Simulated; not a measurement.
Crystal: HfPRu.

```
CELL_PARAMETERS angstrom
6.39821 0.00000 0.00000
-3.19910 5.54101 0.00000
0.00000 0.00000 3.76749
ATOMIC_POSITIONS crystal
Hf 0.58351 0.00000 0.50000
Hf 0.41649 0.41649 0.50000
Hf 0.00000 0.58351 0.50000
Ru 0.00000 0.24640 0.00000
Ru 0.75360 0.75360 0.00000
Ru 0.24640 0.00000 0.00000
P 0.00000 0.00000 0.50000
P 0.33333 0.66667 0.00000
P 0.66667 0.33333 0.00000
```

The cell comes from a database or a generator and needn't be the stable form of this composition.

Base run:

| Property | Result |
| --- | --- |
| Program | unnamed code |
| Functional | PBEsol |
| Potentials or basis | built-in PAW |
| Cutoff | 420 eV |
| Density cutoff | 1680 eV |
| k mesh | 5 × 5 × 7 |
| Occupations | fermi-dirac, width 0.05 eV |
| Spin | no spin polarisation |

Its results: band gap on the k mesh none (metal or under the smearing width); pressure -3.1 GPa; largest force 0.125 eV/Å.

The run is repeated on the same cell with these changes: functional from PBEsol to LDA. What comes out?

Band gap on the k mesh none (metal or under the smearing width); pressure -7.7 GPa; largest force 0.143 eV/Å.

LDA binds more tightly than PBEsol, so the same cell stands under less pressure.

Caveats: the PAW data sets come from PBE, with cores solved anew for the run's functional, which leaves a small shift of forces and pressure.

Not every run made on this cell is shown here.

Wall times with 9 atoms in the input: PBEsol band structure, 52 s on 4 threads of Arm Neoverse V2; LDA band structure, 63 s on 4 threads of Intel Xeon at 2.5 GHz (Skylake/Cascade Lake). The times give a sense of scale, and aren't a controlled comparison. The hosts were shared, so the times are rough. The program was a development build.
